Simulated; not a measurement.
# Energy ranking of GeP3 structures

Computed with DFT PBE, scalar-relativistic, plane waves, PAW. All cells share a 420 eV cutoff and Γ-centred k meshes spaced at most 0.3 Å⁻¹ (0.19 for metals, 2π included).

All energies are static (0 K, no zero-point motion). The comparison covers the computed candidates alone. For metals, differences of a few meV/atom aren't resolved. No dispersion correction is applied, so the spacing between layers, chains or molecules is poorly fixed, and with it the volume and density (GeP3 Cmcm, GeP3 P6_3/mmc). No run is spin-polarised.

```tsv
#	started from	space group	atoms	V (Å³/atom)	ΔE (meV/atom)	gap on mesh (eV)
1	database cell	R-3m (No. 166)	8	18.4	0	0.00
2	AlF3 type, changed	R-3c (No. 167)	8	19.6	311	0.00
3	sites of a reported TmCd3 cell, changed	Cmcm (No. 63)	8	26.2	429	0.00
4	BiF3 (D0_3) type	Fm-3m (No. 225)	4	15.4	609	0.00
5	anti-Na3As type	P6_3/mmc (No. 194)	8	20.9	667	0.00
6	Cu3Au (L1_2) type	Pm-3m (No. 221)	4	16.0	710	0.00
7	A15 type	Pm-3n (No. 223)	8	16.2	747	0.00
8	anti-Li3N type	P6/mmm (No. 191)	4	21.3	1047	0.00
```

The lowest structure: Space group R-3m (No. 166), trigonal, a = 7.110 Å, c = 10.069 Å. Around Ge lie 3 P at 2.49 Å and 3 P at 2.87 Å; P has 2 P at 2.23 Å and 1 Ge at 2.49 Å. Its energy against the elements is -0.01 eV/atom. Formation energies are uncorrected and refer to the lowest elemental structures computed at the same level.

Space group R-3m:H (No. 166). a = 7.110 Å, b = 7.110 Å, c = 10.069 Å, α = 90.00°, β = 90.00°, γ = 120.00°
| atom | site | symmetry | x | y | z |
| --- | --- | --- | --- | --- | --- |
| Ge | 6c | 3m | 0.3333 | 0.6667 | 0.9293 |
| P | 18h | .m | 0.5081 | 0.4919 | 0.2796 |

The second: Space group R-3c (No. 167), trigonal, a = 5.050 Å, c = 21.343 Å. Around Ge lie 6 P at 2.62 Å; around P lie 2 P at 2.22 Å and 2 Ge at 2.62 Å.

(1) Which structure would take over first under pressure, if all were incompressible?

## Answers

(1) Number 4, Fm-3m (No. 225), has the least ΔE/ΔV: 609 meV/atom over 18.37 − 15.43 Å³/atom, about 33 GPa. This crude estimate ignores compression.

Timing: 13 of the runs behind this (inputs of 2 to 8 atoms) took 1.4 s to 9.2 min of wall time each (median 53 s), on one thread (processor not recorded). The program was a development build.
